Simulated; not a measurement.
## SiO$_{2}$ in the program, settings compared

Input:

```yaml
crystal:
  lattice:
    - [4.93266579, 0.0, 0.0]
    - [-2.46633289, 4.27181059, 0.0]
    - [0.0, 0.0, 5.43384843]
  atoms:
    - { symbol: Si, position: [0.4677, 0.0, 0.6667] }
    - { symbol: Si, position: [0.0, 0.4677, 0.33337] }
    - { symbol: Si, position: [0.5323, 0.5323, 3.0e-05] }
    - { symbol: O, position: [0.4132, 0.2708, 0.7836] }
    - { symbol: O, position: [0.7292, 0.1424, 0.45027] }
    - { symbol: O, position: [0.8576, 0.5868, 0.11693] }
    - { symbol: O, position: [0.2708, 0.4132, 0.2164] }
    - { symbol: O, position: [0.1424, 0.7292, 0.54973] }
    - { symbol: O, position: [0.5868, 0.8576, 0.88307] }
  symmetry: { tolerance: 0.0003 }
kpoints:
  mp_grid: { grid: [4, 4, 4], shift: [0, 0, 0] }
magnetization:
  spin_polarized: false
scf:
  occupations: { method: cold, width: 0.0464 }
hamiltonian:
  pseudopotentials: { kind: paw }
  xc: r2scan
basis:
  ecutwfc: 500
output:
  forces: true
  stress: true
  eigenvalues: true
  write_density: true
  write_potential: true
  elf: true
  volumetric_format: npy
```

Launch command:

```bash
dft run input.yaml --threads 1 --pin off --max-ram 2560MiB --backend cpu --events-out ev --progress --plain --runs-dir out
```

Origin of the cell: a database entry, scaled a little.

Output of this run (shortened):

```
Warning: the atoms were moved onto the symmetric positions of the space group found under crystal.symmetry.tolerance 3.0e-4 (fractional; no operation is sought that the atoms, as they stand i […]
Pseudopotentials: kind: paw
Pseudopotential: Si, paw, valence charge 4, recommended cutoff 500 eV (meta_gga), Si.paw
Pseudopotential: O, paw, valence charge 6, recommended cutoff 500 eV (meta_gga), O.paw
Functional definition: r2SCAN
  exchange = r2scan_x(k0 = k0, k1 = k1, a1 = a1)
  correlation = r2scan_c
Crystal: 9 atoms, lattice volume = 114.499 Å³
Basis set: ecut = 500 eV, 2893 PW (Γ), exchange–correlation on 144×144×160 points (64 copies of the dense FFT grid, shifted against one another)
Bands: 33, of which v1, the nominal top of the filled ones, is band 24 counted from 1 (23 counted from 0)
Symmetry: 6 space group operations
[… 8 lines left out …]
Initial density: superposition of atomic densities (neutral atoms: chi_scale 0, normalization atom), corrected by the library's trained network
Functional: x = r2scan, c = r2scan; τ floored in thin density (d = 2e-4 eV/Å³)
SCF iter   1: F=—  HF=-5340.035492 eV  Δρ=6.98e-3  dr2=5.68e-2  dr2_τ=7.64e-1  defer=10
SCF iter   2: F=—  HF=-5340.283119 eV  S|Δr|=    0.00e0  Δρ=4.70e-3  dr2=1.82e-2  dr2_τ=1.21e-3  defer=31
SCF iter   3: F=—  HF=-5340.280134 eV  S|Δr|=    0.00e0  Δρ=5.93e-4  dr2=2.35e-4  dr2_τ=1.62e-4  defer=31
SCF iter   4: F=—  HF=-5340.280208 eV  S|Δr|=    0.00e0  Δρ=2.33e-4  dr2=3.27e-5  dr2_τ=2.60e-6  defer=31
SCF iter   5: F=—  HF=-5340.280214 eV  S|Δr|=    0.00e0  Δρ=9.47e-5  dr2=9.69e-6  dr2_τ=5.20e-7  defer=31
SCF iter   6: F=—  HF=-5340.280214 eV  S|Δr|=    0.00e0  Δρ=5.20e-5  dr2=3.00e-6  dr2_τ=4.74e-8  defer=31
SCF iter   7: F=-5340.280214 eV  HF=-5340.280214 eV  S|Δr|=    0.00e0  Δρ=9.38e-6  dr2=9.19e-8  dr2_τ=2.47e-9
SCF 1 converged in 7 iterations: F = -5340.280214 eV  dr2 = 9.19e-8
SCF converged after 7 iterations
Stability not checked: this state was not tested for a lower state beside it, because cold or Methfessel-Paxton smearing, or corrected tetrahedra, fill the levels in a way that the test cannot read (fill_not_monotonic; […]
Free energy (F): -5340.280214 eV
Harris-Foulkes:  -5340.280214 eV  (|F-HF|=1.83e-8)
Internal energy: -5340.280214 eV  (E = F + TS)
E sigma→0 (E₀):  -5340.280214 eV
Fermi energy:    5.255733 eV
--- Per-component energies (eV) ---
  E_band       = -243.785088
  E_kinetic    = 1213.063365
  E_local      = -2953.152004  (includes V_loc(G=0)·N_el)
  E_nonlocal   = 353.188529
  E_hartree    = 1062.553336
  E_xc         = -599.804672
  E_vxc        = -793.875243  (∫ρ·V_xc dr)
  E_paw        = -2525.141910  (= ΣΔE_a)
  E_vpaw       = -238.011677  (= ΣTr[D̂ρ^β])
  E_aug_tail   = 0.006473  (compensation charges beyond the density's cutoff)
  E_vtau       = 49.897154  (kinetic-family band-sum trace: ∫τ·v_τ [+ j·A + Jᵃ·Aᵃ] dr)
  E_ewald      = -1890.572388
  E_core_change = -0.420944  (= ΣΔE_core)
  E_smearing   = -0.000000  (= −TS)
  Σ components = -5340.280214   (vs F -5340.280214, Δ=0.00e0)
--- Forces (eV/Å), atoms counted from 1 ---
[… 4 lines left out …]
  atom   5  O     -0.031488     0.110280     0.057923
  atom   6  O     -0.079761    -0.082409     0.057923
  atom   7  O     -0.079761     0.082409    -0.057923
  atom   8  O      0.111249     0.027871    -0.057923
  atom   9  O     -0.031488    -0.110280    -0.057923
  max |Σ_I F_I| component: 6.94e-17 eV/Å
--- Stress (GPa, compression-positive) ---
       -2.264949       0.000000       0.000000
        0.000000      -2.264949      -0.000000
       -0.000000      -0.000000      -2.318256
  P = ⅓ Tr σ = -2.2827 GPa (-22.827 kbar)
```

The same input was run again with these changes:

1. `scf.convergence.dr2_threshold` default → 1.0e-06; `basis.ecutwfc` 500 → "29.4 Ry"
2. `kpoints.mp_grid.grid` [4, 4, 4] → [6, 6, 6]
3. `basis.ecutwfc` 500 → "200 eV"; `hamiltonian.xc` r2scan → pbe
4. `scf.mixing.preconditioner` default → none; `scf.occupations.method` cold → gaussian; `scf.occupations.width` 0.0464 → 0.025

```
 run        end  SCF iterations  P (GPa)  max force component (eV/Å)  moment (μB)  ΔE(σ→0) (meV/atom)
base  converged               7    -2.28                       0.111            –                   0
   1  converged               7    -2.32                       0.111            –                6.03
   2  converged               8    -2.28                       0.111            –               -0.01
   3  converged               7     7.03                       0.426            –                   –
   4  converged               7    -2.28                       0.111            –                0.00
```

Energies are compared only where functional, datasets, charge and starting cell are the same.

Not properties of the system: run 3 (too coarse or loose: `basis.ecutwfc` = "200 eV").

Run 1: the SCF threshold is loose for forces; the cutoff lies below the datasets' advice.
Run 3: the cutoff lies below the datasets' advice.

Time of the base run: 13 s on 1 thread of AMD EPYC 7R13 Processor (Zen 3), with other jobs on the host, peak memory 0.54 GiB, from the program's own first density.
